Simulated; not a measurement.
## CsPbI2Br: parities and Z2 indices, calculated with an electronic-structure code

Space group P4/mmm (No. 123), 5 atoms in the cell of the first input below: a = 6.375 Å, b = 6.375 Å, c = 5.962 Å, α = 90.00°, β = 90.00°, γ = 90.00°.

The structure comes from the Materials Project database of computed cells (whether it is a measured phase wasn't checked), taken without relaxation; such computed volumes mostly lie a few per cent over measured ones, and more in layered crystals (pressure 0.3 GPa with this functional, without spin–orbit coupling). Functional: PBE.

Input:

```yaml
crystal:
  lattice:
    - [6.3752955692, 0.0, 0.0]
    - [0.0, 6.3752955692, 0.0]
    - [0.0, 0.0, 5.9622195971]
  atoms:
    - { symbol: Br, position: [0.0, 0.0, 0.5] }
    - { symbol: Cs, position: [0.5, 0.5, 0.5] }
    - { symbol: I, position: [0.0, 0.5, 0.0] }
    - { symbol: I, position: [0.5, 0.0, 0.0] }
    - { symbol: Pb, position: [0.0, 0.0, 0.0] }
basis:
  ecutwfc: 420
  ecutrho_ratio: 4
kpoints:
  mp_grid: { grid: [4, 4, 4] }
hamiltonian:
  xc: pbe
scf:
  occupations: { method: gaussian, width: 0.05 }
output:
  forces: true
  stress: true
  eigenvalues: true
  populations: true
  topological_invariants: true
magnetization:
  noncollinear: true
  spin_orbit: true
```

```bash
dft run input.yaml --threads 8 --pin off --max-ram 15360MiB --backend cpu --events-out ev --progress --plain --runs-dir out
```

Time: 38 s on 8 threads of Arm Neoverse V2 (shared host), peak memory 2.6 GiB.

Without spin–orbit coupling the gap on a 6×6×6 mesh is 1.47 eV. With it, in a separate run (self-consistent on 4×4×4, bands on 6×6×6), a gap of 0.27 eV parts the filled from the empty bands (a gap on a mesh is an upper bound, as the edges may lie between its points). The indices are those of the lowest 64 bands, and their direct separation from the next band is open.

Odd-parity bands among them at the eight time-reversal-invariant momenta (inversion centre at 0.000 0.000 0.000):

| k | odd bands |
| --- | --- |
| 0.0 0.0 0.0 | 24 |
| 0.0 0.0 0.5 | 16 |
| 0.0 0.5 0.0 | 26 |
| 0.0 0.5 0.5 | 26 |
| 0.5 0.0 0.0 | 26 |
| 0.5 0.0 0.5 | 26 |
| 0.5 0.5 0.0 | 36 |
| 0.5 0.5 0.5 | 28 |

Problem. What are the Z2 indices by the rule of Fu and Kane?

Solution. Each Kramers pair counts once, so δ = (−1)^(odd bands / 2): +, +, −, −, −, −, +, +. The product of all eight gives ν0, the products over the planes k_i = 1/2 the weak indices: (0;000). The Wilson-loop planes give (0;000).

Problem. The cell is scaled in volume by 0.96 and 1.05 with the atoms carried along. Do the indices change?

Solution. No.

```tsv
volume ratio	pressure with spin–orbit coupling (GPa)	smallest direct separation sampled (eV)	at k	separation	Z2
0.96	1.1	0.142	-0.50 -0.50 -0.50	open	(0;000)
1.00	0.3	0.271	-0.50 -0.50 -0.50	open	(0;000)
1.05	-0.4	0.399	-0.50 -0.50 -0.50	open	(0;000)
```

Caveats: Kohn–Sham gaps are too small; Z2 indices don't see topology that rests on crystal symmetry, and an even number of inversions cancels.

CsPbI2Br is a trivial insulator in both the strong and weak Z2 sense at all three volumes, although spin–orbit coupling cuts the gap from 1.47 to 0.27 eV. The large reduction is typical of lead halide perovskites: the conduction-band edge is mainly Pb 6p, and the coupling pulls its j = 1/2 branch down, while the valence edge, an antibonding mix of Pb 6s and halogen p, shifts much less.

The smallest sampled separation stays at the zone corner and falls steadily on compression, from 0.399 to 0.142 eV. Shorter Pb–halogen contacts probably strengthen the antibonding interaction and raise the valence edge faster than the conduction edge. Since these edge states normally have opposite parity about Pb, an inversion at this single corner would switch the strong index; the trend points towards such a transition but doesn't reach it. Uniform scaling also keeps the Pb–halogen–Pb links straight, whereas octahedral tilting under real pressure could reduce the overlap and delay or prevent the closure.
